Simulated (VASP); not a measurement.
Input of a VASP 6.6.1 run:

File POSCAR:

```
YN
1.0
    0.0000000000      2.4385000000      2.4385000000
    2.4385000000      0.0000000000      2.4385000000
    2.4385000000      2.4385000000      0.0000000000
Y N
1 1
Direct
    0.0000000000      0.0000000000      0.0000000000
    0.5000000000      0.5000000000      0.5000000000
```

Contents of INCAR.step1:

```
PREC = Accurate
ENCUT = 450
EDIFF = 1E-8
ISMEAR = 0
SIGMA = 0.01
LREAL = False
LASPH = True
NELM = 80
ALGO = Normal
LWAVE = True
LCHARG = False
GGA = PS
```

Contents of INCAR.step2:

```
PREC = Accurate
ENCUT = 450
EDIFF = 1E-8
ISMEAR = 0
SIGMA = 0.01
LREAL = False
LASPH = True
NELM = 1
ALGO = Exact
LWAVE = True
LCHARG = False
GGA = PS
NBANDS = 46
LOPTICS = True
ISTART = 1
```

INCAR.step3

```
PREC = Accurate
ENCUT = 450
EDIFF = 1E-8
ISMEAR = 0
SIGMA = 0.01
LREAL = False
LASPH = True
ALGO = EVGW0
LWAVE = True
LCHARG = False
GGA = PS
NELMGW = 1
NBANDS = 46
ENCUTGW = 100
NOMEGA = 48
PRECFOCK = Fast
ISTART = 1
NBANDSGW = 16
```

INCAR.step4

```
PREC = Accurate
ENCUT = 450
EDIFF = 1E-8
ISMEAR = 0
SIGMA = 0.01
LREAL = False
LASPH = True
ALGO = BSE
LWAVE = False
LCHARG = False
GGA = PS
NBANDS = 46
ENCUTGW = 100
NBANDSO = 3
NBANDSV = 6
ANTIRES = 0
OMEGAMAX = 20
PRECFOCK = Fast
ISTART = 1
NBSEEIG = 10
```

KPOINTS

```
regular mesh
0
Gamma
  5 5 5
```

Potentials or basis: VASP PAW PBE potentials, release 64 (Y_sv_GW, N_GW).

Launch:

```bash
$ cat potpaw_PBE.64/Y_sv_GW/POTCAR potpaw_PBE.64/N_GW/POTCAR > POTCAR
$ cp INCAR.step1 INCAR
$ mpirun -np 1 vasp_std > vasp.out
$ cp INCAR.step2 INCAR
$ mpirun -np 1 vasp_std > vasp.out
$ cp INCAR.step3 INCAR
$ mpirun -np 1 vasp_std > vasp.out
$ cp INCAR.step4 INCAR
$ mpirun -np 1 vasp_std > vasp.out
```

(1) Predict the quasiparticle gap.

(2) What does it give for the least direct quasiparticle gap?

(3) What does it give for the band gap on the k mesh, mean-field level?

Results:

(1) 0.84 eV.

(2) 1.34 eV.

(3) 0.25 eV, indirect (least direct gap 0.70 eV).

Caveat: the k mesh is coarse (spacing up to 0.45 Å⁻¹), so the values aren't converged; bands, screening cutoff and mesh are small and nothing is extrapolated, so the quasiparticle values aren't converged; an odd mesh through Γ misses points on the zone boundary, where band edges often lie.

The VASP run behind this (2 atoms in its input) took 2.1 min on one MPI rank of Intel Xeon Platinum 8488C (Sapphire Rapids). The host was shared with other jobs, which can slow a run.
